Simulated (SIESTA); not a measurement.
**BiClO under changes of volume**

One of the cells (18.491 Å³/atom); the others are scaled copies at fixed shape and fractional positions:

```
CELL_PARAMETERS angstrom
3.88551 0.00000 0.00000
0.00000 3.88551 0.00000
0.00000 0.00000 7.34890
ATOMIC_POSITIONS crystal
Bi 0.00000 0.50000 0.67096
Bi 0.50000 0.00000 0.32904
Cl 0.50000 0.00000 0.85280
Cl 0.00000 0.50000 0.14720
O 0.50000 0.50000 0.50000
O 0.00000 0.00000 0.50000
```

- Program: SIESTA 5.4.2
- Functional: LDA
- Potentials or basis: PseudoDojo 0.4 standard (LDA files)
- Basis: DZP (energy shift 0.003 Ry; two zetas on semicore shells)
- Grid cutoff: 800 Ry
- Energy shift: 0.003 Ry
- k mesh: 5 × 5 × 3
- Occupations: fermi-dirac, width 0.05 eV
- Spin: no spin polarisation

```csv
volume (Å³/atom),energy over the lowest point (meV/atom),pressure (GPa),gap on the mesh (eV),largest force (eV/Å)
17.382,?,?,?,?
17.752,8.43,4.3,2.57,1.067
18.121,1.46,1.8,2.55,0.762
18.491,0.00,-0.5,2.53,0.483
18.861,3.46,-2.5,2.51,0.224
19.231,11.36,-4.3,2.48,0.159
19.601,23.16,-5.9,2.45,0.232
```

Problem. What does the run at 17.382 Å³/atom give?

Solution. Energy over the lowest point 21.58 meV/atom; pressure 7.1 GPa; gap on the mesh 2.58 eV; largest force 1.397 eV/Å.

Worked out: A Birch-Murnaghan fit of order 3 (a polynomial in V^(-2/3)) to the other rows has its minimum at 18.41 Å³/atom with B0 = V·E''(V) = 109 GPa and B' = 4.7 at fixed shape and positions, which overstates the stiffness. It gives 21.62 meV/atom at 17.382 Å³/atom, against the run's 21.58, and -dE/dV = 7.2 GPa, against 7.1. A straight line through the other rows of the gap, of slope -1.19 eV per unit of ln V, extrapolates to 2.60 eV, against the run's 2.58.

Energies are extrapolated to zero smearing.

Caveats: spin-orbit coupling is left out, which as a rule narrows the gap of such compounds by several tenths of an eV; an odd mesh through Γ misses points on the zone boundary, where band edges often lie; the basis of atomic orbitals isn't converged, which shifts pressures, moduli and gaps; forces of over 1 eV/Å show positions far from the minimum, so gaps and moduli don't describe the material at rest (some runs).

Timing: 7 timed runs behind this (LDA single point; inputs of 6 atoms) took 1.8 to 2.8 min of wall time each (median 1.8 min), on one thread of AMD EPYC 7R43 (Zen 3). Launch command of the longest: `siesta BiClO.fdf > BiClO.out 2>&1`. The hosts were shared with other jobs.
